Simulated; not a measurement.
## FeSi2: strain and displacement

```
Fe Si
1.0
     2.68400    0.00000    0.00000
     0.00000    2.68400    0.00000
     0.00000    0.00000    5.12800
Fe Si
1 2
Direct
  0.00000 0.00000 0.00000
  0.50000 0.50000 0.27000
  0.50000 0.50000 0.73000
```

Atom numbers follow the list: Fe1, Si2, Si3.

The cell is COD entry 9016134, as deposited and not checked against the literature; nothing was relaxed. It differs from other determinations.

Level of theory: DFT, PBE, all-electron LAPW, scalar-relativistic.

Numerical set-up: a Γ-centred 14×14×7 k mesh, Fermi–Dirac smearing of 0.08 eV, basis error target 0.5 meV/atom, spin-polarised from start moments Fe1 3 μB (the moments died away, and the run ended non-magnetic).

The unchanged cell is at 3.67 GPa.

In a metal, stresses and small energies carry noise from the k mesh.

x, y and z are the Cartesian axes of the cell as listed; fractional coordinates follow a strain, and an engineering shear is twice the off-diagonal strain component.

Problem. One change gave: energy change +15 meV/atom; stress change (xx, yy, zz, yz, xz, xy) 0.47, 0.47, 0.67, -4.46, -4.46, -3.36 GPa, compression positive; change of the force on Si3 (0.131, 0.131, -0.052) eV/Å. Which change was it?
A. equal xy, yz and zx engineering shear strains of -3 %
B. equal xy, yz and zx engineering shear strains of +3 %
C. equal xy, yz and zx engineering shear strains of +2 %
D. equal xy, yz and zx engineering shear strains of -1 %
E. equal xy, yz and zx engineering shear strains of -2 %
F. equal xy, yz and zx engineering shear strains of +1 %

Solution. B. For equal xy, yz and zx engineering shear strains of -3 %: energy change +17 meV/atom; stress change (xx, yy, zz, yz, xz, xy) 0.52, 0.52, 0.69, 5.42, 5.42, 4.31 GPa, compression positive; change of the force on Si2 (0.204, 0.204, 0.056) eV/Å. For equal xy, yz and zx engineering shear strains of -1 %: energy change +2 meV/atom; stress change (xx, yy, zz, yz, xz, xy) 0.06, 0.06, 0.08, 1.70, 1.70, 1.34 GPa, compression positive; change of the force on Si2 (0.059, 0.059, 0.006) eV/Å. For equal xy, yz and zx engineering shear strains of +2 %: energy change +7 meV/atom; stress change (xx, yy, zz, yz, xz, xy) 0.21, 0.21, 0.30, -3.08, -3.08, -2.36 GPa, compression positive; change of the force on Si2 (-0.094, -0.094, 0.024) eV/Å. For equal xy, yz and zx engineering shear strains of -2 %: energy change +8 meV/atom; stress change (xx, yy, zz, yz, xz, xy) 0.22, 0.22, 0.31, 3.51, 3.51, 2.78 GPa, compression positive; change of the force on Si2 (0.127, 0.127, 0.025) eV/Å. For equal xy, yz and zx engineering shear strains of +1 %: energy change +2 meV/atom; stress change (xx, yy, zz, yz, xz, xy) 0.05, 0.05, 0.07, -1.60, -1.60, -1.23 GPa, compression positive; change of the force on Si2 (-0.051, -0.051, 0.006) eV/Å.

Time and hardware: 7 timed runs behind this (inputs of 3 atoms) took 3.7 to 6.4 min of wall time each (median 4.7 min), on one thread of Arm Neoverse V1 or Intel Xeon Platinum 8488C (Sapphire Rapids), where recorded. Launch command of the longest: `dft run input.yaml --threads 1 --pin off --max-ram 6144MiB --backend cpu --events-out ev --progress --plain --runs-dir out`. Some hosts were shared with other jobs. The program was a development build.
